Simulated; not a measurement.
Calculated coordination and 14N quadrupole coupling for Sr₂Li₃TaN₄

Cell: a Materials Project structure (computed, not necessarily an observed phase), taken as it stands.

```cif
data_Sr2Li3TaN4
_symmetry_space_group_name_H-M 'Pnnm'
_symmetry_Int_Tables_number 58
_cell_length_a 8.7430
_cell_length_b 9.0359
_cell_length_c 7.0413
_cell_angle_alpha 90.000
_cell_angle_beta 90.000
_cell_angle_gamma 90.000
loop_
_atom_site_label
_atom_site_type_symbol
_atom_site_symmetry_multiplicity
_atom_site_Wyckoff_symbol
_atom_site_fract_x
_atom_site_fract_y
_atom_site_fract_z
Li1 Li 8 h 0.0190 0.3652 0.2376
Li9 Li 4 g 0.2059 0.4225 0.0000
Sr13 Sr 4 g 0.2423 0.7541 0.0000
Sr17 Sr 4 e 0.0000 0.0000 0.2602
Ta Ta 4 g 0.2857 0.1375 0.0000
N25 N 8 h 0.3021 0.0192 0.2340
N33 N 4 g 0.0741 0.2209 0.0000
N37 N 4 g 0.4526 0.2838 0.0000
```

One atom of each set is listed.

Computed with an electronic-structure code: DFT, r2SCAN, plane waves and PAW, scalar-relativistic, 500 eV cutoff, Γ-centred 3×3×4 k-points, Fermi–Dirac smearing 0.02 eV.

Q(14N) = 20.44 mb.

Q: Rank these N sites by |C_Q|, smallest first.
A. N25: 1 Ta at 1.97 Å, 3 Li at 2.07–2.17 Å; also 3 Sr at 2.65–2.95 Å
B. N33: 1 Ta at 2.00 Å, 3 Li at 2.16–2.18 Å; also 3 Sr at 2.78–2.79 Å
C. N37: 1 Ta at 1.97 Å, 3 Li at 2.36–2.49 Å, 3 Sr at 2.62–2.69 Å

A: B (0.833 MHz, η = 0.45), A (1.07 MHz, η = 0.88), C (1.28 MHz, η = 0.25).

At N33 and N37 V_zz points along its shortest bond, to Ta (within 8°) in each case.

The largest force is 0.4 eV/Å, so the atoms aren't at the calculated equilibrium and relaxing them would move these values. Without spin–orbit coupling the gradients at and beside Ta can be off by some per cent, at some sites by more.

Time and hardware: the run behind this (40 atoms in its input) took 8.1 min on one thread of Arm Neoverse N1. Command: `dft run input.yaml --threads 1 --pin off --max-ram 2560MiB --backend cpu --events-out ev --progress --plain --runs-dir out`. The host was shared, so the time is rough. The program was a development build.
